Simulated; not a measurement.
Here is a calculation.

The input input.yaml:

```yaml
crystal:
  lattice:
    - [2.97732247, 0.0, 0.0]
    - [0.0, 2.97732247, 0.0]
    - [0.0, 0.0, 2.97732247]
  atoms:
    - { symbol: Rh, position: [0.5, 0.5, 0.5] }
    - { symbol: Al, position: [0.0, 0.0, 0.0] }
hamiltonian:
  xc: pbe
  pseudopotentials: { kind: paw }
  dispersion: d4
kpoints:
  mp_grid: { grid: [9, 9, 9] }
scf:
  occupations: { method: fermi_dirac, width: 0.05 }
output:
  forces: true
  stress: true
  eigenvalues: true
  write_density: true
  write_potential: true
  elf: true
  volumetric_format: npy
relax:
  f_tol: 0.01
  max_steps: 40
  cell: { stress_tol: 0.05 }
```

Potentials or basis: built-in PAW.

The run is started by

```sh
$ dft run input.yaml --threads 2 --pin off --max-ram 5632MiB --backend cpu --events-out ev --progress --plain --runs-dir out
```

Question: Predict the space group after relaxing (to 0.05 Å).

Answer: Pm-3m (No. 221).

Question: Predict the relaxed cell.

Answer: a = 2.966 Å, b = 2.966 Å, c = 2.966 Å, α = 90.00°, β = 90.00°, γ = 90.00°.

Final structure:
```yaml
crystal:
  lattice:
    - [2.96643, 0.00000, 0.00000]
    - [0.00000, 2.96643, 0.00000]
    - [0.00000, 0.00000, 2.96643]
  atoms:
    - { symbol: Rh, position: [0.50000, 0.50000, 0.50000] }
    - { symbol: Al, position: [0.00000, 0.00000, 0.00000] }
```

Timing: the PBE+D4 cell relaxation behind this (2 atoms in its input) needed 3.1 s of wall time on 2 threads of Arm Neoverse V1, with a peak memory of 0.29 GiB. The host was shared, and the program was a development build.
